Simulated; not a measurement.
Ta: stationary points along a deformation path

Method: DFT PBE, scalar-relativistic, plane waves, PAW. The runs took a 420 eV cutoff, a Γ-centred 22×22×22 mesh and Gaussian smearing (0.15 eV). Spin–orbit coupling is left out, which can shift energies with elements as heavy as these. No spin polarisation. Energies are free energies at this smearing, counted from the undisturbed cell; pressure is positive in compression.

The undisturbed cell (as given, not relaxed at this level; it stands at 3.2 GPa):

```
Ta
1.0
    -1.65128    1.65128    1.65128
     1.65128   -1.65128    1.65128
     1.65128    1.65128   -1.65128
Ta
1
Direct
  0.00000 0.00000 0.00000
```

At fixed volume and fractional coordinates, lengths along (0.000, 0.000, 1.000) are scaled against those across it; ρ is that ratio over its starting value. V = 18.010 Å³/atom. Δσ is the stress along the axis less the mean stress across it (compression positive).

| ρ | ΔE (meV/atom) | Δσ (GPa) | space group |
| --- | --- | --- | --- |
| 0.707 | 425.7 | 24.52 | I4/mmm |
| 0.780 | 213.1 | 28.30 | I4/mmm |
| 0.850 | 81.4 | 13.25 | I4/mmm |
| 0.920 | 25.5 | 6.99 | I4/mmm |
| 1.000 | 0.0 | 0.00 | Im-3m |
| 1.200 | 120.6 | -15.63 | I4/mmm |
| 1.300 | 214.5 | -13.91 | I4/mmm |
| 1.414 | 260.5 | -0.02 | Fm-3m |

Problem. How does the stress give the slope of the energy, and where is the energy stationary?

Solution. Along the path d ln(length) is 2/3 d ln ρ on the axis and −1/3 d ln ρ across it, so dE/d ln ρ = −(2/3) V Δσ: the energy falls with ρ where Δσ is positive. Δσ vanishes or changes sign at ρ = 1.000 (Im-3m), a minimum at 0.0 meV/atom; at ρ = 1.414 (Fm-3m, an end of the scan), at 260.5 meV/atom. Pairs of stationary points between two samples would go unseen, and could change a minimum read from distant neighbours into a maximum. At ρ = 1.000, 1.414 the cell is cubic, where symmetry alone makes the stress isotropic and the slope zero.

Problem. Integrate that slope from ρ = 1 to 0.780 by the trapezoid rule.

Solution. With V/N in Å³ and 1 eV/Å³ = 160.2 GPa the slopes at ρ = 1.000, 0.920, 0.850, 0.780 are 0, -523, -993, -2121 meV/atom per unit of ln ρ. The steps add 21.8 + 60.0 + 133.8 = 215.6 meV/atom, against 213.1 from the energies; the trapezoid rule misses the curvature of the slope within each step.

In a metal these slopes depend on the k mesh and the smearing.

Cost: 8 of the runs behind this (PBE single point) took 2.1 to 10 s of wall time each (median 6.8 s), on one thread of Arm Neoverse V2 or Intel Xeon Platinum 8488C (Sapphire Rapids). Launch command: `dft run input.yaml --threads 1 --pin off --max-ram 2560MiB --backend cpu --events-out ev --progress --plain --runs-dir out`. The hosts were shared, so the times are rough. The program was a development build.
